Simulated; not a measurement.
# P2W (C2/m): equation of state

Aim: energy against volume of P2W in PBEsol, for its equilibrium volume and stiffness.

Program: an electronic-structure code. These are calculated values, not measurements. Logs are shortened: lines on timing, memory, paths and dates and some standing lists are left out, and cuts for length are marked.

## 1. The structure

Symmetry: C2/m, No. 12, monoclinic system. The conventional cell has a = 8.500 Å, b = 3.168 Å, c = 7.466 Å, α = 90.00°, β = 119.37°, γ = 90.00°. W (site symmetry m) has 8 P at 2.46 to 2.64 Å as nearest neighbours. Around P (site symmetry m) lie 5 W at 2.49 to 2.64 Å and 3 P at 2.76 to 2.78 Å. P (site symmetry m) is surrounded by 1 P at 2.19 Å and 3 W at 2.46 to 2.48 Å.

## 2. Equation of state, PBEsol

Potentials or basis: all-electron LAPW, scalar-relativistic.

No new run: the results of the series are fitted here.

What came out:

```
Equilibrium volume                        : 14.43 Å³/atom
Bulk modulus at fixed shape and positions : 217 GPa
Pressure derivative of the bulk modulus   : 4.4
```

Energy against volume, from the lowest point:
```
volume (Å³/atom)  energy (meV/atom)
          13.725              24.94
          14.017               7.79
          14.309               0.00
          14.601               0.59
          14.893               8.69
          15.185              23.54
          15.477              44.42
```

Caveat: the cell was scaled at fixed shape and fractional positions, which overstates the stiffness of a crystal with free parameters, most of all of layers and chains.

Timing: the PBEsol equation of state behind this (6 atoms in its input) took 13 min on 4 threads of Intel Xeon at 2.5 GHz (Skylake/Cascade Lake). The host was shared, and the program was a development build.
